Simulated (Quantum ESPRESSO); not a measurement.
Crystal: SnSb (Stistaite).

```
CELL_PARAMETERS angstrom
2.15341 1.24327 3.57375
-2.15341 1.24327 3.57375
0.00000 -2.48655 3.57375
ATOMIC_POSITIONS crystal
Sb 0.50000 0.50000 0.50000
Sn 0.00000 0.00000 0.00000
```

| Property | Result |
| --- | --- |
| Program | Quantum ESPRESSO 7.5 |
| Task | single point |
| Functional | PBE |
| Potentials or basis | SSSP 1.3 efficiency PBE |
| Cutoff | 816 eV |
| Density cutoff | 6531 eV |
| k mesh | 8 × 8 × 8 |
| Occupations | fermi-dirac, width 0.05 eV |
| Spin | no spin polarisation |

On this cell: pressure 1.8 GPa; largest force under 0.003 eV/Å; band gap on the k mesh none (metal or under the smearing width).

The same run follows on a disturbed copy (atoms moved at random, drawn with an rms of 0.05 Å):

```xyz
2
Lattice="2.1534 1.2433 3.5737 -2.1534 1.2433 3.5737 0.0000 -2.4865 3.5737" Properties=species:S:1:pos:R:3 pbc="T T T"
Sb    0.0014   -0.0033    5.4027
Sn    0.0293   -0.0195    0.0237
```

**Question.** What changes?

**Answer.** The energy (extrapolated to zero smearing) moves by +0.7 meV/atom; pressure 1.8 GPa; largest force 0.078 eV/Å; band gap on the k mesh none (metal or under the smearing width).

Forces on the atoms (eV/Å):
```
Sb   0.059 -0.034 -0.038
Sn  -0.059  0.034  0.038
```

Stress tensor (GPa, compression positive):
```
 2.07  0.01 -0.01
 0.01  2.08  0.01
-0.01  0.01  1.28
```

Of two timed runs behind this (PBE single point; inputs of 2 atoms), the shorter needed 91 s of wall time and the longer 5.3 min, on one thread of Arm Neoverse V2. Launch command of the longer: `OMP_NUM_THREADS=1 pw.x -in pw.in > pw.out`. The hosts were shared, so the times are rough.
